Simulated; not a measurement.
# CrCl2 (database structure): how the settings move a single-point run

How sensitive is a single-point run of CrCl2 (database structure) to its settings? A reference run comes first, then four runs with altered input.

Method: reference: DFT r2SCAN, plane waves, PAW, scalar-relativistic, no spin polarisation.

**1. Starting point**

The structure is orthorhombic, space group Pnnm (No. 58). Conventional cell: a = 6.009 Å, b = 6.679 Å, c = 3.510 Å, α = 90.00°, β = 90.00°, γ = 90.00°. Cr (site symmetry 2/m) has 4 Cl at 2.42 Å as nearest neighbours. Cl (site symmetry m) has 2 Cr at 2.42 Å as nearest neighbours.

As a file:

```xyz
6
Lattice="6.6786 0.0000 0.0000 0.0000 6.0088 0.0000 0.0000 0.0000 3.5103" Properties=species:S:1:pos:R:3 pbc="T T T"
Cr    0.0000    0.0000    0.0000
Cr    3.3393    3.0044    1.7551
Cl    2.3976    1.6224    0.0000
Cl    4.2810    4.3864    0.0000
Cl    5.7369    1.3820    1.7551
Cl    0.9417    4.6268    1.7551
```

**2. Reference**

The input, input.yaml:

```yaml
crystal:
  lattice:
    - [6.678611, 0.0, 0.0]
    - [0.0, 6.008833, 0.0]
    - [0.0, 0.0, 3.51028]
  atoms:
    - { symbol: Cr, position: [0.0, 0.0, 0.0] }
    - { symbol: Cr, position: [0.5, 0.5, 0.5] }
    - { symbol: Cl, position: [0.359, 0.27, 0.0] }
    - { symbol: Cl, position: [0.641, 0.73, 0.0] }
    - { symbol: Cl, position: [0.859, 0.23, 0.5] }
    - { symbol: Cl, position: [0.141, 0.77, 0.5] }
  symmetry: { tolerance: 0.0003 }
kpoints:
  mp_grid: { grid: [3, 3, 5], shift: [0, 0, 0] }
magnetization:
  spin_polarized: false
scf:
  occupations: { method: fermi_dirac }
hamiltonian:
  pseudopotentials: { kind: paw }
  xc: r2scan
basis:
  ecutwfc: 500
output:
  forces: true
  stress: true
  eigenvalues: true
```

Started as:

```sh
> dft run input.yaml --threads 1 --pin off --max-ram 2560MiB --backend cpu --events-out ev --progress --plain --runs-dir out
```

**3. Changed: occupations.method gaussian, occupations.width 0.025, scf.algorithm direct_min**

Changes to input.yaml since step 2:

```diff
@@ -18,3 +18,4 @@
 scf:
-  occupations: { method: fermi_dirac }
+  occupations: { method: gaussian, width: 0.025 }
+  algorithm: direct_min
 hamiltonian:
@@ -28 +29,5 @@
   eigenvalues: true
+  write_density: true
+  write_potential: true
+  elf: true
+  volumetric_format: npy
```

**4. Changing settings: occupations.width 0.005, ecutwfc 22.0 Ry**

Changes to input.yaml since step 2:

```diff
@@ -18,3 +18,3 @@
 scf:
-  occupations: { method: fermi_dirac }
+  occupations: { method: fermi_dirac, width: 0.005 }
 hamiltonian:
@@ -23,3 +23,3 @@
 basis:
-  ecutwfc: 500
+  ecutwfc: "22.0 Ry"
 output:
@@ -28 +28,5 @@
   eigenvalues: true
+  write_density: true
+  write_potential: true
+  elf: true
+  volumetric_format: npy
```

**5. Changed: n_extra_bands 16**

Changes to input.yaml since step 2:

```diff
@@ -19,2 +19,3 @@
   occupations: { method: fermi_dirac }
+  n_extra_bands: 16
 hamiltonian:
```

**6. Changing settings: occupations.method gaussian, occupations.width 0.1**

Changes to input.yaml since step 2:

```diff
@@ -18,3 +18,3 @@
 scf:
-  occupations: { method: fermi_dirac }
+  occupations: { method: gaussian, width: 0.1 }
 hamiltonian:
```

**Question.** What will these runs give? Wanted: for each run, ending; energy change; pressure; gap; force.

The runs gave:

| run | ending | energy change | pressure (GPa) | gap (eV) | force (eV/Å) | cycles | time |
| --- | --- | --- | --- | --- | --- | --- | --- |
| reference | converged | 0 | -8.5 | 0.00 | 0.26 | 12 | 17 s |
| 1: occupations.method gaussian, occupations.width 0.025, scf.algorithm direct_min | converged | -3.6 meV/atom (σ→0) | -8.3 | 0.00 | 0.23 | 8 | 57 s |
| 2: occupations.width 0.005, ecutwfc 22.0 Ry | converged | +84.6 meV/atom (σ→0) | -8.4 | 0.00 | 0.23 | 15 | 9.9 s |
| 3: n_extra_bands 16 | converged | 0.0 meV/atom | -8.5 | 0.00 | 0.26 | 12 | 17 s |
| 4: occupations.method gaussian, occupations.width 0.1 | converged | -3.0 meV/atom (σ→0) | -8.6 | 0.00 | 0.24 | 14 | 16 s |

Times don't compare one to one where runs were asked for different outputs or read a saved state (see the inputs); cycles may leave out searches for a lower state.

Residual by cycle in the longest SCF loop of each run; runs are numbered as in the table. The quantity is the density residual dr2, in eV.

| cycle | reference | run 1 | run 2 | run 3 | run 4 |
| --- | --- | --- | --- | --- | --- |
| 1 | 0.134 | 0.25 | 0.303 | 0.133 | 0.201 |
| 2 | 0.0903 | 0.0498 | 0.424 | 0.09 | 0.226 |
| 4 | 0.0123 | 6.0e-4 | 0.0275 | 0.0122 | 0.06 |
| 5 | 0.00275 | 8.7e-6 | 0.0296 | 0.00274 | 0.0196 |
| 6 | 0.00265 | 4.0e-7 | 0.00508 | 0.00269 | 0.00328 |
| 7 | 5.3e-4 | 3.9e-8 | 0.00223 | 5.3e-4 | 0.00124 |
| 9 | 1.9e-5 | - | 3.8e-4 | 1.9e-5 | 4.1e-4 |
| 10 | 8.1e-6 | - | 1.2e-4 | 8.0e-6 | 8.2e-5 |
| 11 | 2.7e-7 | - | 6.5e-5 | 2.1e-7 | 1.2e-5 |
| 12 | 5.9e-8 | - | 1.8e-5 | 5.1e-8 | 2.2e-6 |
| 14 | - | - | 4.1e-7 | - | 2.7e-8 |
| 15 | - | - | 4.3e-8 | - | - |

Run 2 ran under the cutoff that the potentials recommend, as the log warns, so basis error is mixed into its values. The reference leaves spin out although Cr can carry a moment, so its state need not be the lowest.

The reference has limits of its own: its mesh is coarse for a cell with so small a gap or none.

Run times: 5 timed runs behind this (inputs of 6 atoms) took 9.9 to 57 s of wall time each (median 17 s), on one thread of Intel Xeon Platinum 8375C (Ice Lake). The hosts were shared with other jobs. The program was a development build.
